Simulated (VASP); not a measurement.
# GaSb (F-43m) in VASP: further runs, part 2 of 2

VASP 6.6.1. The steps go on from the part before.

### Step 4. Single point, PBE

File INCAR:

```
SYSTEM = GaSb
PREC = Accurate ; ENCUT = 520
EDIFF = 1E-6 ; ISMEAR = -1
SIGMA = 0.15 ; LREAL = .False.
LASPH = .True. ; NELM = 100
ALGO = Normal ; ISIF = 2
LWAVE = .False. ; LCHARG = .False.
GGA = PE ; NBANDS = 16
```

File KPOINTS:

```
Automatic mesh
0
Gamma
  12 12 12
  0 0 0
```

File POSCAR:

```
GaSb
1.0
    0.0000000000      3.0151855539      3.0151855539
    3.0151855539      0.0000000000      3.0151855539
    3.0151855539      3.0151855539      0.0000000000
Ga Sb
1 1
Direct
    0.0000000000      0.0000000000      0.0000000000
    0.7500000000      0.7500000000      0.7500000000
```

Started as:

```console
$ cat potpaw_PBE.64/Ga_d/POTCAR potpaw_PBE.64/Sb/POTCAR > POTCAR
$ mpirun -np 1 vasp_std > vasp.out
```

Wall time 44 s (1 thread of AMD EPYC 9R14 (Zen 4), shared host); peak memory 0.19 GiB.

It converged, with:

* Free energy: -7.2983 eV
* Pressure: 5.1 GPa
* Band gap on the k mesh: 0.35 eV

Levels at points of the mesh, in eV from the valence-band top:
| k point | band 5 | band 6 | band 7 | band 8 | band 9 | band 10 | band 11 | band 12 | band 13 | band 14 |
| --- | --- | --- | --- | --- | --- | --- | --- | --- | --- | --- |
| (0.00, 0.00, 0.00) | -15.07 | -11.79 | 0.00 | 0.00 | 0.00 | 0.35 | 2.76 | 2.76 | 2.76 | 5.84 |
| (0.50, 0.00, 0.00) | -15.07 | -10.05 | -6.59 | -1.23 | -1.23 | 0.50 | 3.75 | 3.75 | 6.43 | 9.63 |
| (0.50, 0.50, 0.00) | -15.06 | -9.15 | -7.02 | -2.73 | -2.73 | 0.85 | 1.17 | 8.97 | 8.97 | 10.43 |

Caveat: the cell stands under pressure; semilocal functionals underestimate gaps, and a narrow one can read as zero; spin-orbit coupling is left out, which moves the levels of the heavy elements.

### Step 5. Single point, PBE (29.42 Å³/atom)

File INCAR:

```
SYSTEM = GaSb
PREC     = Accurate       ! precision mode
ENCUT    = 520            ! plane-wave cutoff, eV
EDIFF    = 1E-6           ! SCF threshold, eV
ISMEAR   = -1             ! smearing method
SIGMA    = 0.15           ! smearing width, eV
LREAL    = .FALSE.        ! projectors in reciprocal space
LASPH    = .TRUE.         ! aspherical terms in the spheres
NELM     = 100            ! most SCF steps
ALGO     = Normal         ! electronic algorithm
ISIF     = 2              ! what is computed and relaxed
LWAVE    = .FALSE.        ! write WAVECAR
LCHARG   = .FALSE.        ! write CHGCAR
GGA      = PE             ! functional
NBANDS   = 16             ! bands
```

File KPOINTS:

```
regular mesh
0
G
  12 12 12
  0 0 0
```

File POSCAR:

```
GaSb
1.0
    0.0000000000      3.0869476562      3.0869476562
    3.0869476562      0.0000000000      3.0869476562
    3.0869476562      3.0869476562      0.0000000000
Ga Sb
1 1
Direct
    0.0000000000      0.0000000000      0.0000000000
    0.7500000000      0.7500000000      0.7500000000
```

Potentials or basis: VASP PAW PBE potentials, release 64 (Ga_d, Sb).

Started as:

```console
$ cat potpaw_PBE.64/Ga_d/POTCAR potpaw_PBE.64/Sb/POTCAR > POTCAR
$ mpirun -np 1 vasp_std > vasp.out
```

OUTCAR:

```text
SYSTEM = GaSb
   PREC = Accurate
   ENCUT = 520
   EDIFF = 1E-6
   ISMEAR = -1
   LREAL = .FALSE.
   LASPH = .TRUE.
   NELM = 100
   ISIF = 2
   GGA = PE

 ion  position               nearest neighbor table
   1  0.000  0.000  0.000-   2 2.67   2 2.67   2 2.67   2 2.67
   2  0.750  0.750  0.750-   1 2.67   1 2.67   1 2.67   1 2.67

  LATTYP: Found a face centered cubic cell.
 ALAT       =     6.1738953124

  Lattice vectors:

 A1 = (   0.0000000000,   3.0869476562,   3.0869476562)
 A2 = (   3.0869476562,   0.0000000000,   3.0869476562)
 A3 = (   3.0869476562,   3.0869476562,   0.0000000000)

Analysis of symmetry for initial positions (statically):
=====================================================================
 Subroutine PRICEL returns:
 Original cell was already a primitive cell.

 Routine SETGRP: Setting up the symmetry group for a
 face centered cubic supercell.

 Subroutine GETGRP returns: Found 24 space group operations
 (whereof 24 operations were pure point group operations)
 out of a pool of 48 trial point group operations.

The static configuration has the point symmetry T_d .

Analysis of symmetry for dynamics (positions and initial velocities):
=====================================================================
 Subroutine PRICEL returns:
 Original cell was already a primitive cell.

 Routine SETGRP: Setting up the symmetry group for a
 face centered cubic supercell.

 Subroutine GETGRP returns: Found 24 space group operations
 (whereof 24 operations were pure point group operations)
 out of a pool of 48 trial point group operations.

The dynamic configuration has the point symmetry T_d .

 Subroutine INISYM returns: Found 24 space group operations
 (whereof 24 operations are pure point group operations),
 and found     1 'primitive' translations

[... 111 lines left out ...]
   IALGO  =     38    algorithm
   IMIX   =      4    mixing-type and parameters
     AMIX     =   0.40;   BMIX     =  1.00
     AMIX_MAG =   1.60;   BMIX_MAG =  1.00
  volume/ion in A,a.u.               =      29.42       198.51
  Fermi-wavevector in a.u.,A,eV,Ry     =   1.103129  2.084612 16.556850  1.216894
  Thomas-Fermi vector in A             =   2.239583
   LORBIT       =      0    0 simple, 1 ext, 2 COOP (PROOUT), +10 PAW based schemes
   GGA     = PE    functional components
   LHFCALC =     F    Hartree Fock is set to
   AEXX    =    0.0000 exact exchange contribution
   IVDW    =     0    specifies the selected vdW correction
   LEPSILON=     F    determine dielectric tensor
   LRPA    =     F    only Hartree local field effects (RPA)
 non-spin polarized calculation
  energy-cutoff  :      520.00
  volume of cell :       58.83
 maximum number of plane-waves:      1604
   NGX = 17   NGY = 17   NGZ = 17

 number of electron      18.0000003 magnetization

 Free energy of the ion-electron system (eV)
  ---------------------------------------------------
  ext. energy  EPLUGINS =         0.00000000
  ---------------------------------------------------
  free energy    TOTEN  =        -7.37147245 eV

  energy without entropy =       -7.36466244  energy(sigma->0) =       -7.36806744

 E-fermi :   4.7906     XC(G=0):  -8.9719

 val. band max:        4.5926375773   @ k =   0.0000   0.0000   0.0000
 cond. band min:       4.9417738771   @ k =   0.5000   0.0000   0.0000
 fundamental gap:      0.3491362997
 Fermi energy:         4.7905716963

 k-point     1 :       0.0000    0.0000    0.0000
  band No.  band energies     occupation
      1     -10.3855      2.00000
      2     -10.3855      2.00000
      3     -10.3855      2.00000
      4     -10.3397      2.00000
      5     -10.3397      2.00000
      6      -6.6972      2.00000
[... 433 lines left out ...]
      3     -10.3728      2.00000
      4     -10.3411      2.00000
      5     -10.3397      2.00000
      6      -4.9574      2.00000
[... 8 lines left out ...]
     15      13.2206      0.00000
     16      13.6710      0.00000

 [... further k-points ...]

------------------------ aborting loop because EDIFF is reached ----------------------------------------

  FORCE on cell =-STRESS in cart. coord.  units (eV):
  Direction    XX          YY          ZZ          XY          YZ          ZX
  --------------------------------------------------------------------------------------
  -------------------------------------------------------------------------------------
  Total        0.3666508      0.3666508      0.3666508      0.0000000      0.0000000      0.0000000
  in kB        9.9849386      9.9849386      9.9849386      0.0000000      0.0000000      0.0000000
  external PRESSURE =       9.9849386 kB  Pullay stress =       0.0000000 kB

 VOLUME and BASIS-vectors are now :
 -----------------------------------------------------------------------------
  energy-cutoff  :      520.00
  volume of cell :       58.83
      direct lattice vectors                 reciprocal lattice vectors
     0.000000000  3.086947656  3.086947656    -0.161972296  0.161972296  0.161972296
     3.086947656  0.000000000  3.086947656     0.161972296 -0.161972296  0.161972296
     3.086947656  3.086947656  0.000000000     0.161972296  0.161972296 -0.161972296

 POSITION                                       TOTAL-FORCE (eV/Angst)
 -----------------------------------------------------------------------------------
      0.00000      0.00000      0.00000        -0.000000      0.000000     -0.000000
      4.63042      4.63042      4.63042         0.000000     -0.000000      0.000000
 -----------------------------------------------------------------------------------
    total drift:                               -0.000002     -0.000002     -0.000002

  FREE ENERGIE OF THE ION-ELECTRON SYSTEM (eV)
  ---------------------------------------------------
  free  energy   TOTEN  =        -7.3714724511 eV

  energy  without entropy=       -7.3646624368  energy(sigma->0) =       -7.36806744
```

Run time: 44 s. Hardware: 1 thread of AMD EPYC 9R14 (Zen 4), shared host; peak memory 0.19 GiB.

Results:

| Item | Value |
| --- | --- |
| Free energy | -7.3715 eV |
| Pressure | 1.0 GPa |
| Band gap on the k mesh | zero (filled and empty bands touch) |

Levels at points of the mesh, in eV from the Fermi level:
```
           k point  band 6  band 7  band 8  band 9  band 10  band 11  band 12  band 13
(0.00, 0.00, 0.00)  -11.49   -0.35   -0.20   -0.20    -0.20     2.59     2.59     2.59
(0.50, 0.00, 0.00)   -9.93   -6.43   -1.31   -1.31     0.15     3.55     3.55     6.29
(0.50, 0.50, 0.00)   -9.14   -6.89   -2.68   -2.68     0.74     1.11     8.31     8.31
```

Caveat: semilocal functionals underestimate gaps, and a narrow one can read as zero; spin-orbit coupling is left out, which moves the levels of the heavy elements.

### Step 6. Summary

```tsv
cell	k mesh	smearing	gap on the mesh (eV)	pressure (GPa)
a = 4.394, b = 4.394, c = 10.763 Å, angles 90.0, 90.0, 120.0°, 6 atoms, atomic positions A	12 × 12 × 4	gaussian 0.1 eV	none	0.1
a = 4.025 Å, angles 60.0°, 2 atoms, atomic positions B	12 × 12 × 12	gaussian 0.01 eV	0.46	22.1
a = 4.264 Å, angles 60.0°, 2 atoms, atomic positions B	12 × 12 × 12	fermi-dirac 0.15 eV	0.35	5.1
a = 4.366 Å, angles 60.0°, 2 atoms, atomic positions B	12 × 12 × 12	fermi-dirac 0.15 eV	none	1.0
```

Alike in all rows: task single point; level PBE; potentials or basis VASP PAW PBE potentials, release 64 (Ga_d, Sb); no spin polarisation; cutoff (eV) 520.

Caveats: semilocal functionals underestimate gaps, and a narrow one can read as zero; spin-orbit coupling is left out, which moves the levels of the heavy elements; the cell stands under pressure (at least some runs).

Total energies depend on the potentials used, so only differences within one code and one set of settings carry meaning.

### Step 7. Against experiment

Step 2. Measured gap of GaSb: 0.811 eV (direct; 4.2 K; a printed reference work, data compilation). This calculation gives 0.00 eV (-0.81 eV). Spin-orbit coupling on Ga, Sb is left out. The value is that of PBE on a finite k mesh, which can miss the band edges, without temperature or zero-point motion. Semilocal functionals fall short of measured gaps as a rule.

The gap in the log of VASP goes by the Fermi energy; the results here count the filled bands.